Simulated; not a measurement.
Write the native input for the program that does the following.

* Task: single point
* Functional: PBE
* Potentials or basis: built-in PAW
* Cutoff: 420 eV (not typed: the program's choice for these potentials)
* k mesh: 9 × 9 × 2
* Occupations: fermi-dirac, width 0.05 eV
* Spin: no spin polarisation

The system is TeWS, a slab with vacuum.

```xyz
6
Lattice="3.3597 0.0000 0.0000 -1.6798 2.9096 0.0000 0.0000 0.0000 23.9689" Properties=species:S:1:pos:R:3 pbc="T T T"
W     1.6487    1.0282   10.8450
W    -0.0370    1.9211    3.6282
Te    0.0385    1.9309    8.9494
Te   -0.0182    1.9335   12.7027
S     1.7034    0.9336    5.1486
S     1.6974    0.9001    2.0849
```

The cell isn't the ideal one: atoms moved at random, drawn with an rms of 0.05 Å.

The input as run:

input.yaml

```yaml
crystal:
  lattice:
    - [3.3596731059, 0.0, 0.0]
    - [-1.6798365529, 2.9095622581, 0.0]
    - [0.0, 0.0, 23.968878]
  atoms:
    - { symbol: W, position: [0.667437, 0.353387, 0.452462] }
    - { symbol: W, position: [0.319119, 0.660264, 0.151373] }
    - { symbol: Te, position: [0.343273, 0.66365, 0.373374] }
    - { symbol: Te, position: [0.326847, 0.66452, 0.529967] }
    - { symbol: S, position: [0.66744, 0.320859, 0.214804] }
    - { symbol: S, position: [0.65991, 0.309343, 0.086985] }
hamiltonian:
  xc: pbe
  pseudopotentials: { kind: paw }
kpoints:
  mp_grid: { grid: [9, 9, 2] }
scf:
  occupations: { method: fermi_dirac, width: 0.05 }
output:
  forces: true
  stress: true
  eigenvalues: true
```

Potentials or basis: built-in PAW.

Launch:

```console
$ dft run input.yaml --threads 2 --pin off --max-ram 5120MiB --backend cpu --events-out ev --progress --plain --runs-dir out
```

Results of the run:

- Largest force: 1.255 eV/Å
- Band gap on the k mesh: 0.16 eV, indirect (least direct gap 0.21 eV)

Caveat: odd divisions of the mesh miss points on the zone boundary, where band edges often lie, so the gap on the mesh can be too wide; spin-orbit coupling is left out, which moves the levels of the heavy elements.

Wall time 39 s on 2 threads of Arm Neoverse V1, with other jobs on the host, peak memory 0.85 GiB.
